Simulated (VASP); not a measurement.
# InSb in VASP: one cell, several levels of theory

What does VASP give for zincblende InSb, the cell held fixed? Runs: PBE, r2SCAN. The results are then set beside those of the unnamed code for the same cell.

Program: VASP 6.6.1. PAW datasets, plane waves. Computed at 0 K without zero-point motion; spin polarisation is off.

## 1. The cell

The cell comes from an earlier relaxation with r2SCAN in another program.

Space group F-43m (No. 216), cubic; a = 6.559 Å in the conventional setting, 35.27 Å³ an atom. Near In stand 4 Sb at 2.84 Å; near Sb stand 4 In at 2.84 Å.

Coordinates:

```
CELL_PARAMETERS angstrom
0.00000 3.27951 3.27951
3.27951 0.00000 3.27951
3.27951 3.27951 0.00000
ATOMIC_POSITIONS crystal
In 0.00000 0.00000 0.00000
Sb 0.25000 0.25000 0.25000
```

## 2. PBE

Input file INCAR:

```
ENCUT = 520.000000
SIGMA = 0.020000
EDIFF = 1.00e-07
GGA = PE
PREC = Accurate
IBRION = -1
ISIF = 2
ISMEAR = -1
NBANDS = 16
NELM = 120
NSW = 0
LASPH = .TRUE.
LCHARG = .FALSE.
LWAVE = .FALSE.
LREAL = .FALSE.
```

Input file KPOINTS:

```
KPOINTS created by Atomic Simulation Environment
0
Gamma
6 6 6
0 0 0
```

Input file KPOINTS_OPT:

```
special points
6
Reciprocal
0.0000000000 0.0000000000 0.0000000000 1
-0.5000000000 -0.5000000000 0.0000000000 1
-0.3750000000 -0.3750000000 0.2500000000 1
-0.3750000000 0.0000000000 0.3750000000 1
0.0000000000 0.0000000000 0.5000000000 1
-0.5000000000 -0.2500000000 0.2500000000 1
```

Input file POSCAR:

```
In Sb
 1.0000000000000000
     0.0000000000000000    3.2795130175333780    3.2795130175333780
     3.2795130175333780    0.0000000000000000    3.2795130175333780
     3.2795130175333780    3.2795130175333780    0.0000000000000000
 In  Sb
   1   1
Cartesian
  0.0000000000000000  0.0000000000000000 -0.0000000000000000
  1.6397565087666894  1.6397565087666894  1.6397565087666894
```

The run uses the recommended PBE PAW datasets (18 valence electrons a neutral cell).

Started as:

```bash
$ mpirun -np 1 vasp_std
```

## 3. r2SCAN at this geometry

Input file INCAR:

```
ENCUT = 520.000000
SIGMA = 0.020000
EDIFF = 1.00e-07
ALGO = Normal
METAGGA = R2SCAN
PREC = Accurate
IBRION = -1
ISIF = 2
ISMEAR = -1
NBANDS = 16
NELM = 120
NSW = 0
LASPH = .TRUE.
LCHARG = .TRUE.
LELF = .TRUE.
LWAVE = .FALSE.
LREAL = .FALSE.
```

KPOINTS is that of step 2.

KPOINTS_OPT is that of step 2.

POSCAR is that of step 2.

**Question.** What will these runs give? Wanted: for each run, gap; pressure; the unnamed code: gap; the unnamed code: pressure.

The runs gave:

```
 level  gap (eV)  pressure (GPa)  unnamed: gap (eV)  unnamed: pressure (GPa)
   PBE      0.00            1.43              0.00                    1.45
r2SCAN      0.01            0.01              0.01                   -0.01
```

In words: No gap over 0.02 eV opens at any of these levels. Spin-orbit coupling is left out, though the cell holds Sb (Z = 51); in an element this heavy it can shift bands and gaps by tenths of an eV. A measured gap is 0.24 eV (quoted in “Electronic Structure and Epitaxy of CdTe Shells on InSb Nanowires”, 2021, arxiv:2111.05126). The misses are: PBE -0.24, r2SCAN -0.23 eV; r2SCAN comes nearest. Levels not so marked lack spin-orbit coupling, so their miss is not the functional's alone. The calculation is for fixed nuclei; the measurement holds lattice motion too. At this one volume the pressure spans 0.0 GPa (r2SCAN) to 1.4 GPa (PBE): PBE wants the largest cell and r2SCAN the smallest. The two programs agree on the overlap of the bands within 0.01 eV, far less than the spread between functionals. Each program uses its own PAW datasets and cutoff. VASP's cell holds 18 valence electrons and the unnamed code's 28.

**Sources of the measured values.**

InSb, zinc-blende phase: phonons, dielectric constant, electron masses and a core level

Raman scattering from bulk crystals puts the zone-centre TO mode at 180 cm⁻¹ [1] and, at room temperature in (110) backscattering, at 179.6 cm⁻¹ [2]. The LO mode lies at 190.0 cm⁻¹ in (001) backscattering [2]. A buffer layer beneath an α-Sn film gives 187 cm⁻¹ for LO [3], but this is a weak shoulder on the α-Sn peak, so the bulk line is the better reference. Thermal expansion and anharmonicity leave the room-temperature frequencies a few cm⁻¹ below those of a static harmonic lattice.

THz reflectivity of a nominally undoped bulk crystal, fitted with a Drude–Lorentz model, gives TO at 5.3 THz, LO at 5.7 THz and ε∞ = 15.8 [6]. The fitted phonon damping of 0.6 THz exceeds the LO–TO splitting [6], so the Raman lines are a sharper test of the splitting.

THz-pump, THz-probe absorption in nominally undoped InSb shows a peak at 1.2 THz after intense THz excitation, seen at 80 K [4]; a later paper describes the same feature [5] and should not be counted as independent confirmation. It is tentatively assigned to a two-phonon difference process, LO minus LA at the zone boundary [4, 5], and is not a single-phonon frequency.

Cyclotron resonance gives a band-edge electron mass of 0.013 mₑ in earlier microwave work quoted in [8]. Photoexcited electrons in a 6.5 μm layer on GaAs give about 0.0149 mₑ at 4 K, which the authors find consistent with the earlier result within experimental error [8]. In a doped 30 nm quantum well the mass is 0.025 mₑ at 4.2 K [7].

Magnetotransport in another doped 30 nm well gives 0.022 ± 0.002 mₑ [9]. Confinement and the strongly nonparabolic conduction band raise both well masses above the bulk band-edge value.

X-ray photoemission places the In 3d level (presumably the 3d5/2 component) of an InSb(100) substrate under an oxide film at 444.0 eV [10].

Sources

[1] "Mapping of Electronic Band Gap along the Axis of Single InAs/InSbxAs1-x Heterostructured Nanowire" (2016, arXiv:1607.06570)
[2] "Raman study of lattice vibrations in type II superlattice InAs/InAs1-xSbx" (2017, arXiv:1704.04770)
[3] "Controlling structural phases of Sn through lattice engineering" (2024, arXiv:2407.17609)
[4] "Impact ionization in InSb probed by THz-pump THz-probe spectroscopy" (2008, arXiv:0812.4754)
[5] "THz-pump -- THz-probe spectroscopy of semiconductors at high field strengths" (2009, arXiv:0904.2516)
[6] "2D THz spectroscopic investigation of ballistic conduction-band electron dynamics in InSb" (2019, arXiv:1901.00691)
[7] "Cyclotron-resonance-assisted photon drag effect in InSb/InAlSb quantum wells excited by terahertz radiation" (2013, arXiv:1312.0726)
[8] "Hot electron cooling in InSb probed by ultrafast time-resolved terahertz cyclotron resonance" (2021, arXiv:2109.05241)
[9] "Ballistic superconductivity and tunable π–junctions in InSb quantum wells" (2019, doi:10.1038/s41467-019-11742-4)
[10] "Electrical properties and thermal stability in stack structure of HfO2/Al2O3/InSb by atomic layer deposition" (2017, doi:10.1038/s41598-017-09623-1)

“Electronic Structure and Epitaxy of CdTe Shells on InSb Nanowires”, 2021, arxiv:2111.05126 quotes, for a bulk crystal of InSb: band gap 0.24 eV.

Wall time of the runs with 2 atoms in the input: PBE single point, 28 s; r2SCAN single point, 70 s. They ran on one MPI rank of Intel Xeon Platinum 8488C. This isn't a like-for-like benchmark. The hosts were shared with other jobs, which can slow a run.
